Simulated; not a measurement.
The system is NaFeO2.

```xyz
4
Lattice="1.5090 0.8712 5.3371 -1.5090 0.8712 5.3371 0.0000 -1.7424 5.3371" Properties=species:S:1:pos:R:3 pbc="T T T"
Fe    0.0000    0.0000    8.0056
Na    0.0000    0.0000    0.0000
O     0.0000    0.0000    3.7604
O     0.0000    0.0000   12.2508
```

The cell is a database's computed one.

Base run:

| Quantity | Value |
| --- | --- |
| Program | unnamed code |
| Functional | LDA |
| Potentials or basis | built-in PAW |
| Cutoff | 420 eV (not typed: the program's choice for these potentials) |
| k mesh | 7 × 7 × 7 |
| Occupations | fermi-dirac, width 0.05 eV |
| Spin | collinear spin, ferromagnetic start |
| Starting moments | [3.0, 0.0, 0.0, 0.0] μB |

Its results: band gap on the k mesh none (metal or under the smearing width); pressure -9.3 GPa; net moment 4.29 μB per cell; site moments Fe +3.42; Na +0.01; O +0.26 μB; largest force 0.503 eV/Å.

Problem. The run is repeated on the same cell with these changes: functional from LDA to revPBE. What comes out?

Solution. Band gap on the k mesh none (metal or under the smearing width); pressure 9.1 GPa; net moment 4.89 μB per cell; site moments Fe +3.79; Na +0.01; O +0.36 μB; largest force 0.249 eV/Å.

revPBE binds less tightly than LDA, so the same cell stands under more pressure.

Caveats: a cell with one magnetic atom can't hold antiferromagnetic order, which such compounds often take; semilocal functionals often make such compounds metallic where correlation or magnetic order opens a gap, which also shifts bond lengths; the PAW data sets come from PBE, with cores solved anew for the run's functional, which leaves a small shift of forces and pressure.

Wall times with 4 atoms in the input: revPBE band structure, 8.9 s; LDA band structure, 14 s. They ran on 2 threads of Arm Neoverse V2. Launch command: `dft run input.yaml --threads 2 --pin off --max-ram 5632MiB --backend cpu --events-out ev --progress --plain --runs-dir out`. Each time covers all that its run computed. The hosts were shared, so the times are rough. The program was a development build.
